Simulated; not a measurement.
**BH3O3: field gradients at two levels of theory**

Cell: a Materials Project structure (computed, not necessarily an observed phase), atoms as given.

```xyz
42
Lattice="6.8933 0.0000 0.0000 -3.4467 5.9698 0.0000 0.0000 0.0000 8.9675" Properties=species:S:1:pos:R:3 pbc="T T T"
B    -0.9263    3.8470    2.6421
B     0.3481    4.8485    5.6312
B     0.5782    3.2441    8.6204
B     2.5081    1.8542    2.7731
B     3.7983    2.8706    5.7623
B     4.0335    1.2450    8.7514
H    -2.3125    4.7140    5.7457
H    -2.1352    5.4448    2.7058
H    -0.6293    4.8502    8.6920
H    -0.4391    2.9997    5.7028
H    -0.2011    1.3982    8.6841
H     0.5204    1.6101    2.7565
H     1.0684    4.0896    2.7136
H     1.7921    5.6154    8.7349
H     1.8069    2.6204    5.7247
H     2.3363    5.0965    5.6950
H     2.0431    1.0050    8.6580
H     2.5657    3.4936    8.6367
H     2.5849    0.4752    5.6476
H     3.2954    3.6979    2.6796
H     3.7205    0.2547    2.7355
H     4.8125    3.0947    8.7139
H     5.0014    1.2669    5.6688
H     5.1893    2.0010    2.6584
O    -2.1490    4.4531    2.6320
O    -0.8762    5.4532    5.6137
O    -0.8379    2.4843    2.6245
O    -0.6453    3.8544    8.6700
O     0.2140    4.6015    2.6917
O     0.4313    3.4837    5.6809
O     0.6646    1.8822    8.6104
O     1.3720    1.0993    2.8155
O     1.4843    5.6043    5.6212
O     1.7141    4.0020    8.6028
O     2.4268    3.2183    2.7387
O     2.6614    2.1110    5.7340
O     2.8928    0.4925    8.7170
O     3.7127    4.2319    5.8047
O     3.7344    1.2493    2.7449
O     3.9442    2.6094    8.7232
O     5.0204    2.2590    5.7278
O     5.2553    0.6386    8.7938
```

Sites (sets of like atoms) are named by element and the number of their first atom in this list.

First run. Method: Kohn–Sham DFT, PBE, plane waves and PAW, scalar-relativistic, 420 eV cutoff, Γ-centred 4×4×3 k-points, Fermi–Dirac smearing 0.02 eV.

```json
{"site": "B1", "atom": "1", "V_zz (10²¹ V/m²)": "2.31", "η": "0.02"}
{"site": "B4", "atom": "4", "V_zz (10²¹ V/m²)": "2.31", "η": "0.02"}
{"site": "H7", "atom": "7", "V_zz (10²¹ V/m²)": "2.91", "η": "0.13"}
{"site": "H8", "atom": "8", "V_zz (10²¹ V/m²)": "2.93", "η": "0.12"}
{"site": "H9", "atom": "9", "V_zz (10²¹ V/m²)": "2.86", "η": "0.12"}
{"site": "H15", "atom": "15", "V_zz (10²¹ V/m²)": "2.91", "η": "0.12"}
{"site": "H17", "atom": "17", "V_zz (10²¹ V/m²)": "2.94", "η": "0.12"}
{"site": "H18", "atom": "18", "V_zz (10²¹ V/m²)": "2.99", "η": "0.12"}
{"site": "O25", "atom": "25", "V_zz (10²¹ V/m²)": "9.60", "η": "0.60"}
{"site": "O26", "atom": "26", "V_zz (10²¹ V/m²)": "9.71", "η": "0.62"}
{"site": "O28", "atom": "28", "V_zz (10²¹ V/m²)": "9.55", "η": "0.60"}
{"site": "O32", "atom": "32", "V_zz (10²¹ V/m²)": "9.55", "η": "0.61"}
{"site": "O35", "atom": "35", "V_zz (10²¹ V/m²)": "9.69", "η": "0.62"}
{"site": "O36", "atom": "36", "V_zz (10²¹ V/m²)": "9.57", "η": "0.59"}
```

Second run. The same atoms and settings, except that the functional is r2SCAN and the cutoff is 500 eV.

Task: What does the second run give?

Result: 

| site | atom | V_zz | η | change of V_zz |
| --- | --- | --- | --- | --- |
| B1 | 1 | 2.47 | 0.02 | +0.16 |
| B4 | 4 | 2.47 | 0.02 | +0.16 |
| H7 | 7 | 2.81 | 0.13 | -0.10 |
| H8 | 8 | 2.82 | 0.13 | -0.11 |
| H9 | 9 | 2.76 | 0.13 | -0.10 |
| H15 | 15 | 2.81 | 0.12 | -0.10 |
| H17 | 17 | 2.84 | 0.13 | -0.10 |
| H18 | 18 | 2.89 | 0.13 | -0.10 |
| O25 | 25 | 9.79 | 0.58 | +0.19 |
| O26 | 26 | 9.93 | 0.60 | +0.22 |
| O28 | 28 | 9.75 | 0.59 | +0.20 |
| O32 | 32 | 9.76 | 0.59 | +0.21 |
| O35 | 35 | 9.88 | 0.60 | +0.19 |
| O36 | 36 | 9.78 | 0.57 | +0.21 |

The largest change of V_zz is on O26, from 9.71 to 9.93. In per cent, |V_zz| changes by +7 on B, -4 to -3 on H, +2 on O (all sites that start above 0.5).

For the first run: At this cell the principal stresses reach 5 GPa in size with PBE, which can matter for small gradients. The largest force is 0.4 eV/Å, so the atoms aren't at the calculated equilibrium and relaxing them would move these values.

Of two timed runs behind this (inputs of 42 atoms), the shorter needed 28 s of wall time and the longer 58 s, on one thread of Intel Xeon 6975P-C (Granite Rapids). Launch command: `dft run input.yaml --threads 1 --pin off --max-ram 2560MiB --backend cpu --events-out ev --progress --plain --runs-dir out`. The hosts were shared, and the program was a development build.
